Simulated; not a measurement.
## KSr3: do energies and stresses tell the same story?

Level of theory: DFT r2SCAN, scalar-relativistic, plane waves, PAW.

Settings: cutoff 500 eV, Γ-centred mesh 8×8×8 on the computed 4-atom cell, Gaussian smearing of 0.10 eV; no spin polarisation.

Relaxed cell: Pm-3m, a = 6.214 Å, b = 6.214 Å, c = 6.214 Å, α = 90.00°, β = 90.00°, γ = 90.00°, 4 atoms in the primitive cell. Whether it is the stable form of this composition wasn't checked.

Energies at zero smearing and pressures from the stress tensor, at volumes with shape and atoms relaxed:
```tsv
V (Å³/atom)	E − E(first) (meV/atom)	P (GPa)
56.378	0.00	0.641
58.178	-5.25	0.304
59.977	-6.93	0.007
61.776	-5.46	-0.256
63.575	-1.21	-0.487
```

Q: Check P = −dE/dV between neighbouring volumes, and get the bulk modulus from the pressures alone.

A: With 1 eV/Å³ = 160.2 GPa:
| middle V (Å³/atom) | −ΔE/ΔV (GPa) | mean P (GPa) |
| --- | --- | --- |
| 57.278 | 0.467 | 0.473 |
| 59.077 | 0.150 | 0.155 |
| 60.877 | -0.131 | -0.125 |
| 62.676 | -0.378 | -0.371 |

The two differ by 0.007 GPa at most. The mean of two end pressures misses the average over a step by about ΔV² P″/12, up to 0.003 GPa here; with that taken off 0.005 GPa remains. Around V = 59.977 Å³/atom, the two neighbours give B = −V ΔP/ΔV = 59.977 × 0.560 / 3.599 = 9.3 GPa, against B0 = 9.3 GPa from the Birch–Murnaghan fit of the energies.

Wall-clock times with 4 atoms in the input, where recorded: r2SCAN single point (5 runs), 25 to 92 s each; r2SCAN cell relaxation, 93 s. They ran on one thread (processor not recorded). The times give a sense of scale, and aren't a controlled comparison. The program was a development build.
